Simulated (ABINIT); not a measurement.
# Zr (Im-3m) in ABINIT: optical spectrum with PBEsol

Aim: the optical spectrum of Zr with PBEsol.

All numbers are computed with ABINIT 10.8.3 (patched build); they aren't measurements. Logs are shortened: lines on timing, memory, paths and dates and some standing lists are left out, and cuts for length are marked. The log counts tension as positive stress, the text compression.

### 1 Starting point

It takes space group Im-3m (No. 229, cubic). The conventional cell has a = 3.620 Å, b = 3.620 Å, c = 3.620 Å, α = 90.00°, β = 90.00°, γ = 90.00°. Zr (site symmetry m-3m) has 8 Zr at 3.14 Å as nearest neighbours.

This isn't the form of Zr at room conditions, which is hcp.

### 2 Optical spectrum, PBEsol

run.abi

```
ndtset 3

pp_dirpath "./"
pseudos "Zr.upf"

acell 3*1.0
rprim
    -3.4204042856     3.4204042856     3.4204042856
     3.4204042856    -3.4204042856     3.4204042856
     3.4204042856     3.4204042856    -3.4204042856
ntypat 1
znucl 40
natom 1
typat 1
xred
            0.0            0.0            0.0

ecut 789.130201 eV

ngkpt 12 12 12
nshiftk 2
shiftk
     0.2500000000     0.2500000000     0.2500000000
    -0.2500000000    -0.2500000000    -0.2500000000
istwfk *1

ixc -116133

occopt 6
tsmear 0.1 eV

nstep 80

iomode 3
prteig 0
prtebands 0

nband1 10
tolvrs1 1.0e-12
prtden1 1
prtwf1 0
kptopt1 1

iscf2 -3
getden2 1
nband2 22
nbdbuf2 4
tolwfr2 1.0e-12
nstep2 120
prtden2 0
kptopt2 1

optdriver3 8
wfk_task3 "wfk_optics_fullbz"
getwfk3 2
nband3 18
kptopt3 1
prtevk3 1
inclvkb3 2
```

optic.abi

```
&FILES
 ddkfile_1 = 'runo_DS3_1_EVK.nc',
 ddkfile_2 = 'runo_DS3_2_EVK.nc',
 ddkfile_3 = 'runo_DS3_3_EVK.nc',
 wfkfile = 'runo_DS3_WFK.nc'
/
&PARAMETERS
 broadening = 0.005512,
 domega = 0.002,
 maxomega = 0.8,
 scissor = 0.000000,
 tolerance = 0.002
/
&COMPUTATIONS
 num_lin_comp = 1,
 lin_comp = 11,
 num_nonlin_comp = 0
/
```

Potentials or basis: PseudoDojo NC SR PBEsol v0.4.1 standard.

Launch:

```sh
$ abinit run.abi > log 2>&1
$ optic optic.abi > optic.log 2>&1
```

run.abo:

```text
.Version 10.8.3 of ABINIT
 DATASET    1 : space group Im -3 m (#229); Bravais cI (body-center cubic)
================================================================================
 Values of the parameters that define the memory need for DATASET  1.
     intxc =       0    ionmov =       0      iscf =       7    lmnmax =       6
     lnmax =       6     mgfft =      30  mpssoang =       3    mqgrid =    3001
     natom =       1  nloc_mem =       1    nspden =       1   nspinor =       1
    nsppol =       1      nsym =      48    n1xccc =    2501    ntypat =       1
    occopt =       6   xclevel =       2
       mpw =        1210          nfft =       27000          nkpt =         112
================================================================================
================================================================================
[... 13 lines left out ...]
 DATASET    3 : space group Im -3 m (#229); Bravais cI (body-center cubic)
================================================================================
 Values of the parameters that define the memory need for DATASET  3.
     intxc =       0    ionmov =       0      iscf =       7    lmnmax =       6
     lnmax =       6     mgfft =      30  mpssoang =       3    mqgrid =    3001
     natom =       1  nloc_mem =       1    nspden =       1   nspinor =       1
    nsppol =       1      nsym =      48    n1xccc =    2501    ntypat =       1
    occopt =       6   xclevel =       2
       mpw =        1210          nfft =       27000          nkpt =         112
================================================================================
================================================================================

--------------------------------------------------------------------------------
------------- Echo of variables that govern the present computation ------------
--------------------------------------------------------------------------------
 -outvars: echo values of preprocessed input variables --------
            acell      1.0000000000E+00  1.0000000000E+00  1.0000000000E+00 Bohr
              amu      9.12240000E+01
             ecut      2.90000000E+01 Hartree
           getden1          0
           getden2          1
           getden3          0
           getwfk1          0
           getwfk2          0
           getwfk3          2
             iscf1          7
             iscf2         -3
             iscf3          7
              ixc     -116133
           jdtset        1    2    3
                       outvar_i_n : Printing only first  50 k-points.
         kptrlatt       12    0   12      0   12   12    -12  -12    0
          kptrlen      8.20897029E+01
            natom           1
            nband1         10
            nband2         22
            nband3         18
           nbdbuf1          0
           nbdbuf2          4
           nbdbuf3          0
           ndtset           3
            ngfft          30      30      30
             nkpt         112
            nstep1         80
            nstep2        120
            nstep3         80
             nsym          48
           ntypat           1
                       prtocc : prtvol=0, do not print more k-points.
                       prtocc : prtvol=0, do not print more k-points.
                       prtocc : prtvol=0, do not print more k-points.
           occopt           6
        optdriver1          0
        optdriver2          0
        optdriver3          8
           prtden1          1
           prtden2          0
           prtden3          1
        prtebands           0
           prteig           0
           prtevk1          0
           prtevk2          0
           prtevk3          1
            prtwf1          0
            prtwf2          1
            prtwf3          1
            rprim     -3.4204042856E+00  3.4204042856E+00  3.4204042856E+00
                       3.4204042856E+00 -3.4204042856E+00  3.4204042856E+00
                       3.4204042856E+00  3.4204042856E+00 -3.4204042856E+00
           shiftk      5.00000000E-01  5.00000000E-01 -5.00000000E-01
          spgroup         229
           tolvrs1     1.00000000E-12
           tolvrs2     0.00000000E+00
           tolvrs3     0.00000000E+00
           tolwfr1     0.00000000E+00
           tolwfr2     1.00000000E-12
           tolwfr3     0.00000000E+00
[... 168 lines left out ...]
...

 mkfilename : getden/=0, take file _DEN from output of DATASET   1.

 Real(R)+Recip(G) space primitive vectors, cartesian coordinates (Bohr,Bohr^-1):
 R(1)= -3.4204043  3.4204043  3.4204043  G(1)=  0.0000000  0.1461816  0.1461816
 R(2)=  3.4204043 -3.4204043  3.4204043  G(2)=  0.1461816  0.0000000  0.1461816
 R(3)=  3.4204043  3.4204043 -3.4204043  G(3)=  0.1461816  0.1461816  0.0000000
 Unit cell volume ucvol=  1.6006350E+02 bohr^3
 Angles (23,13,12)=  1.09471221E+02  1.09471221E+02  1.09471221E+02 degrees

 getcut: wavevector=  0.0000  0.0000  0.0000  ngfft=  30  30  30
         ecut(hartree)=     29.000   => boxcut(ratio)=   2.08891
--------------------------------------------------------------------------------

================================================================================

--- !BeginCycle
iteration_state: {dtset: 2, }
solver: {iscf: -3, nstep: 120, nline: 4, wfoptalg: 0, }
tolerances: {tolwfr: 1.00E-12, }
...

     iter   Etot(hartree)      deltaE(h)  residm     vres2
 Non-SCF case, kpt    1 ( -0.02083 -0.02083  0.06250), residuals and eigenvalues=
  8.53E-13  4.10E-13  1.41E-13  1.35E-13  1.36E-13  1.97E-13  2.23E-13  2.87E-13
  4.84E-13  6.77E-13  9.42E-13  1.69E-13  8.33E-13  6.23E-13  2.80E-13  8.99E-13
  9.37E-13  5.98E-13  5.71E-09  1.63E-09  1.61E-08  2.66E-08
 -1.4057E+00 -5.8212E-01 -5.8121E-01 -5.8121E-01  1.8108E-01  4.1341E-01
  4.1341E-01  4.1873E-01  5.0289E-01  5.0289E-01  8.3333E-01  8.3831E-01
  8.3831E-01  1.1312E+00  1.1312E+00  1.2040E+00  1.2499E+00  1.2499E+00
  1.4094E+00  1.4240E+00  1.4240E+00  1.5243E+00
 prteigrs : prtvol=0 or 1, do not print more k-points.

--- !ResultsGS
iteration_state: {dtset: 2, }
comment   : Summary of ground state results
lattice_vectors:
- [ -3.4204043,   3.4204043,   3.4204043, ]
- [  3.4204043,  -3.4204043,   3.4204043, ]
- [  3.4204043,   3.4204043,  -3.4204043, ]
lattice_lengths: [   5.92431,    5.92431,    5.92431, ]
lattice_angles: [109.471, 109.471, 109.471, ] # degrees, (23, 13, 12)
lattice_volume:   1.6006350E+02
convergence: {deltae:  0.000E+00, res2:  0.000E+00, residm:  9.956E-13, diffor:  0.000E+00, }
etotal    :  -5.05927461E+01
entropy   :   0.00000000E+00
fermie    :   3.74324585E-01
cartesian_stress_tensor: null
pressure_GPa: null
xred      :
- [  0.0000E+00,   0.0000E+00,   0.0000E+00, Zr]
cartesian_forces: null
force_length_stats: {min: null, max: null, mean: null, }
...

 Integrated electronic density in atomic spheres:
 ------------------------------------------------
 Atom  Sphere_radius  Integrated_density
    1        2.00000          8.40111733
================================================================================

 ----iterations are completed or convergence reached----

 Mean square residual over all n,k,spin=   38.327E-14; max=  99.556E-14
 reduced coordinates (array xred) for    1 atoms
       0.000000000000      0.000000000000      0.000000000000

 cartesian coordinates (angstrom) at end:
    1      0.00000000000000     0.00000000000000     0.00000000000000
 length scales=  1.000000000000  1.000000000000  1.000000000000 bohr
              =  0.529177210544  0.529177210544  0.529177210544 angstroms
 Eigenvalues (hartree) for nkpt= 112  k points:
 kpt#   1, nband= 22, wtk=  0.00231, kpt= -0.0208 -0.0208  0.0625 (reduced coord)
  -1.40571   -0.58212   -0.58121   -0.58121    0.18108    0.41341    0.41341    0.41873
   0.50289    0.50289    0.83333    0.83831    0.83831    1.13115    1.13115    1.20399
   1.24989    1.24989    1.40940    1.42397    1.42397    1.52431
      occupation numbers for kpt#   1
   2.00000    2.00000    2.00000    2.00000    2.00000    0.00000    0.00000    0.00000
   0.00000    0.00000    0.00000    0.00000    0.00000    0.00000    0.00000    0.00000
   0.00000    0.00000    0.00000    0.00000    0.00000    0.00000
 prteigrs : prtvol=0 or 1, do not print more k-points.

--- !EnergyTerms
iteration_state     : {dtset: 2, }
comment             : Components of total free energy in Hartree
kinetic             :  1.44121386962202E+01
hartree             :  6.94003189091294E+00
xc                  : -9.93831053199113E+00
Ewald energy        : -3.83031926178684E+01
psp_core            :  1.41600092531587E+00
local_psp           : -3.03507551292446E+01
non_local_psp       :  5.23129088892891E+00
internal            : -5.05927958777262E+01
'-kT*entropy'       :  4.99314996609986E-05
total_energy        : -5.05927459462265E+01
...

--- !EnergyTermsDC
iteration_state     : {dtset: 2, }
comment             : '"Double-counting" decomposition of free energy'
band_energy         : -5.08715639642997E+00
Ewald energy        : -3.83031926178684E+01
psp_core            :  1.41600092531587E+00
xc_dc               : -8.61844796518971E+00
internal            : -5.05927960541723E+01
'-kT*entropy'       :  4.99314996609986E-05
total_energy_dc     : -5.05927461226726E+01
...

================================================================================
== DATASET  3 ==================================================================

--- !DatasetInfo
iteration_state: {dtset: 3, }
dimensions: {natom: 1, nkpt: 112, mband: 18, nsppol: 1, nspinor: 1, nspden: 1, mpw: 1210, }
cutoff_energies: {ecut:  29.0, pawecutdg:  -1.0, }
electrons: {nelect:   1.20000000E+01, charge:   0.00000000E+00, occopt:   6.00000000E+00, tsmear:   3.67493222E-03, }
meta: {optdriver: 8, wfk_task: 7, }
...

 mkfilename : getwfk/=0, take file _WFK from output of DATASET   2.

--------------------------------------------------------------------------------

 Computation of velocity matrix elements (DDK)

 Parameters extracted from the Abinit header:
    ecut:     29.0
    nkpt:    3456
    mband:   22
    nsppol:  1
    nspinor: 1
    useylm:  0
    inclvkb: 2
    bmin: 1, bmax: 22
    Computing diagonal and off-diagonal matrix elements
    Between band index bmin: 1, bmax: 22

== END DATASET(S) ==============================================================
================================================================================

 -outvars: echo values of variables after computation  --------
            acell      1.0000000000E+00  1.0000000000E+00  1.0000000000E+00 Bohr
           etotal1    -5.0592746123E+01
           etotal2    -5.0592746123E+01
           etotal3     0.0000000000E+00
            fcart1    -0.0000000000E+00 -0.0000000000E+00 -0.0000000000E+00
            fcart3     0.0000000000E+00  0.0000000000E+00  0.0000000000E+00
            rprim     -3.4204042856E+00  3.4204042856E+00  3.4204042856E+00
                       3.4204042856E+00 -3.4204042856E+00  3.4204042856E+00
                       3.4204042856E+00  3.4204042856E+00 -3.4204042856E+00
           strten1     2.4364853319E-04  2.4364853319E-04  2.4364853319E-04
                       0.0000000000E+00  0.0000000000E+00  0.0000000000E+00
           strten3     0.0000000000E+00  0.0000000000E+00  0.0000000000E+00
                       0.0000000000E+00  0.0000000000E+00  0.0000000000E+00
 Calculation completed.
```

Run time: 2.2 min. Hardware: 1 thread of Arm Neoverse V1, shared host; peak memory 1.7 GiB.

Results:

- Free energy: -1376.6988 eV
- Pressure: -7.2 GPa

Dielectric function (mean over the directions given):
| energy (eV) | real part | imaginary part |
| --- | --- | --- |
| 0.33 | 81.92 | 106.73 |
| 1.31 | -0.34 | 12.18 |
| 2.29 | 8.53 | 12.06 |
| 3.37 | 2.72 | 13.49 |
| 4.35 | -3.81 | 14.94 |
| 5.44 | -3.82 | 4.70 |
| 6.42 | -1.36 | 3.67 |
| 7.51 | -0.83 | 2.53 |
| 8.49 | -0.44 | 2.34 |
| 9.58 | -0.24 | 1.91 |
| 10.56 | -0.07 | 1.75 |
| 11.65 | -0.83 | 2.48 |
| 12.63 | -0.95 | 1.22 |
| 13.71 | -0.54 | 0.56 |
| 14.69 | -0.03 | 0.36 |
| 15.78 | 0.29 | 0.42 |
| 16.76 | 0.39 | 0.28 |
| 17.85 | 0.58 | 0.24 |
| 18.83 | 0.70 | 0.21 |
| 19.92 | 0.85 | 0.16 |

Caveat: the intraband (Drude) term is left out; spectra need much finer meshes, so this one isn't converged; independent-particle spectra lack excitons.
